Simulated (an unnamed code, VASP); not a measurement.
**NiO: VASP beside the unnamed code**

The input INCAR:

```
PREC = Accurate
ENCUT = 520
EDIFF = 1E-6
ISMEAR = 0
SIGMA = 0.05
LREAL = F
LASPH = T
NELM = 60
ALGO = Normal
ISIF = 2
LWAVE = F
LCHARG = T
GGA = PE
LELF = T
LVHAR = T
NBANDS = 15
```

File KPOINTS:

```
Automatic mesh
0
Gamma
  14 14 14
```

The input POSCAR:

```
NiO
1.0
    0.0000000000      2.0796301279      2.0796301279
    2.0796301279      0.0000000000      2.0796301279
    2.0796301279      2.0796301279      0.0000000000
Ni O
1 1
Direct
    0.0000000000      0.0000000000      0.0000000000
    0.5000000000      0.5000000000      0.5000000000
```

Input for the unnamed code:

```yaml
crystal:
  lattice:
    - [0.0, 2.0796301279, 2.0796301279]
    - [2.0796301279, 0.0, 2.0796301279]
    - [2.0796301279, 2.0796301279, 0.0]
  atoms:
    - { symbol: Ni, position: [0.0, 0.0, 0.0] }
    - { symbol: O, position: [0.5, 0.5, 0.5] }
basis:
  ecutwfc: 420
  ecutrho_ratio: 4
kpoints:
  mp_grid: { grid: [14, 14, 14] }
  band_path:
    path:
      - [[0.0, 0.0, 0.0], [0.5, 0.0, 0.5], [0.625, 0.25, 0.625]]
      - [[0.375, 0.375, 0.75], [0.0, 0.0, 0.0], [0.5, 0.5, 0.5], [0.5, 0.25, 0.75], [0.5, 0.0, 0.5]]
    npoints: 14
hamiltonian:
  xc: pbe
scf:
  occupations: { method: gaussian, width: 0.05 }
  n_extra_bands: 11
output:
  forces: true
  stress: true
  eigenvalues: true
  populations: true
  dos: { projected: true, de: 0.02, nscf_kmesh: { grid: [21, 21, 21] } }
  bader: true
```

Alike in both runs: task single point; functional PBE; k mesh 14 × 14 × 14; occupations gaussian, width 0.05 eV; no spin polarisation.

|  | VASP | unnamed code |
| --- | --- | --- |
| version | VASP 6.6.1 | unnamed code |
| potentials or method | VASP PAW PBE potentials, release 64 (Ni, O) | scalar-relativistic, plane waves, PAW |
| plane-wave cutoff (eV) | 520 | 420 |
| valence electrons in the cell | 16 | 24 |

The unnamed code gave:

- gap on the k mesh at the Fermi level (eV): none
- pressure (GPa): 0.0

Task: Which values does VASP return?

Result: gap on the k mesh at the Fermi level (eV): none; pressure (GPa): 0.2.

A gap of «none» marks a metal or a gap that the smearing closes. The two sets of potentials don't hold the same shells in valence.

Caveats: the run has no spin polarisation; semilocal functionals often make such compounds metallic where correlation or magnetic order opens a gap, which also shifts bond lengths. Spin polarisation is off, so any magnetic state and its effect on volume and gap are missing.

Run times:

|  | VASP | unnamed code |
| --- | --- | --- |
| wall time | not given | 11 s |
| run on | 1 core | 1 thread |
| processor | Intel Xeon Platinum 8488C (Sapphire Rapids) | Intel Xeon 6975P-C (Granite Rapids) |
| launch command | `mpirun -np 1 vasp_std > vasp.out` | `dft run input.yaml --threads 1 --pin off --max-ram 2560MiB --backend cpu --events-out ev --progress --plain --runs-dir out` |

Each time is that of a single run on a host shared with other jobs, which can slow it. A run may also have computed things that aren't shown. The unnamed code was a development build.
